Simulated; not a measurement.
A plane-wave DFT run (scalar-relativistic PAW potentials unless the input names others): input and command.

```yaml
crystal:
  lattice:
    - [-4.091, -4.091, 0.0]
    - [-4.091, 0.0, -4.091]
    - [0.0, -4.091, -4.091]
  atoms:
    - { symbol: Au, position: [0.4870366638, 0.5, 0.5] }
    - { symbol: Au, position: [0.0, 0.5, 0.5] }
    - { symbol: Au, position: [0.5, 0.0, 0.5] }
    - { symbol: Au, position: [0.0, 0.0, 0.5] }
    - { symbol: Au, position: [0.5, 0.5, 0.0] }
    - { symbol: Au, position: [0.0, 0.5, 0.0] }
    - { symbol: Au, position: [0.5, 0.0, 0.0] }
    - { symbol: Au, position: [0.0, 0.0, 0.0] }
basis:
  ecutwfc: 420
kpoints:
  mp_grid: { grid: [10, 10, 10] }
hamiltonian:
  xc: gga
scf:
  occupations: { method: gaussian, width: 0.15 }
  max_iter: 75
output:
  forces: true
  eigenvalues: true
  stress: true
```

```bash
dft run input.yaml --threads 2 --pin off --max-ram 5120MiB --backend cpu --events-out ev --progress --plain --runs-dir out
```

What is wrong with this input?

The program refuses it, because of an unknown functional (hamiltonian.xc: "pbesol" → "gga"). With the sound run's settings it is accepted.

Abridged log:
```
Error: YAML parse error: error: line 20 column 7: hamiltonian.xc: unknown variant `gga`, expected one of `lda`, `lda-pw`, `pw92`, `pbe`, `pbesol`, `rpbe`, `revpbe`, `blyp`, `pbe0`, `revpbe0`, `b3lyp`, `b3lyp5`, `hse06`, `wpbeh`, `hiss`, `lc_wpbe`, `cam_b3lyp`, `hf`, `r2scan`, `r2scanh`, `r2scan0`, `r2scan50`
  --> <input>:20:7
   |
18 |   mp_grid: { grid: [10, 10, 10] }
19 | hamiltonian:
20 |   xc: gga
   |       ^ hamiltonian.xc: unknown variant `gga`, expected one of `lda`, `lda-pw`, `pw92`, `pbe`, `pbesol`, `rpbe`, `revpbe`, `blyp`, `pbe0`, `revpbe0`, `b3lyp`, `b3lyp5`, `hse06`, `wpbeh`, `hiss`, `lc_wpbe`, `cam_b3lyp`, `hf`, `r2scan`, `r2scanh`, `r2scan0`, `r2scan50`
21 | scf:
22 |   occupations: { method: gaussian, width: 0.15 }
   |
```